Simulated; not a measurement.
# Y₂SeO₂: stationary points along a deformation path

All numbers below come from an electronic-structure code, DFT PBE, scalar-relativistic, plane waves, PAW. Cutoff 420 eV, Γ-centred 9×9×6 k-points, Gaussian smearing of 0.05 eV. No spin polarisation. Energies are free energies at this smearing, counted from the undisturbed cell; pressure is positive in compression.

Reference structure (as given, not relaxed at this level; it stands at 1.5 GPa, and it needn't be the usual structure):

```
CELL_PARAMETERS angstrom
3.83060 0.00000 0.00000
-1.91530 3.31740 0.00000
0.00000 0.00000 6.79950
ATOMIC_POSITIONS crystal
Y 0.33333 0.66667 0.29101
Y 0.66667 0.33333 0.70899
Se 0.00000 0.00000 0.00000
O 0.33333 0.66667 0.62565
O 0.66667 0.33333 0.37435
```

At fixed volume and fractional coordinates, lengths along (0.000, 0.000, 1.000) are scaled against those across it; ρ is that ratio over its starting value. V = 17.281 Å³/atom. Δσ is the stress along the axis less the mean stress across it (compression positive).

```csv
ρ,ΔE (meV/atom),Δσ (GPa),space group
0.850,124.3,21.23,P-3m1
0.920,33.3,10.87,P-3m1
0.960,8.4,5.46,P-3m1
1.000,0.0,0.23,P-3m1
1.050,10.3,-6.16,P-3m1
1.100,41.4,-12.44,P-3m1
1.200,157.3,-24.72,P-3m1
```

Problem. How does the stress give the slope of the energy, and where is the energy stationary?

Solution. Along the path d ln(length) is 2/3 d ln ρ on the axis and −1/3 d ln ρ across it, so dE/d ln ρ = −(2/3) V Δσ: the energy falls with ρ where Δσ is positive. Δσ vanishes or changes sign between ρ = 1.000 and 1.050, a minimum (near 1.00 by linear interpolation). Pairs of stationary points between two samples would go unseen, and could change a minimum read from distant neighbours into a maximum.

Problem. Integrate that slope from ρ = 1 to 0.850 by the trapezoid rule.

Solution. With V/N in Å³ and 1 eV/Å³ = 160.2 GPa the slopes at ρ = 1.000, 0.960, 0.920, 0.850 are -16, -392, -782, -1526 meV/atom per unit of ln ρ. The steps add 8.3 + 25.0 + 91.3 = 124.6 meV/atom, against 124.3 from the energies; the trapezoid rule misses the curvature of the slope within each step.

Forces appear on the atoms along this scan, and letting them relax would lower the energy and soften the response.

Cost: 7 runs of about 2 core-minutes in all, on Arm Neoverse N1 (shared hosts).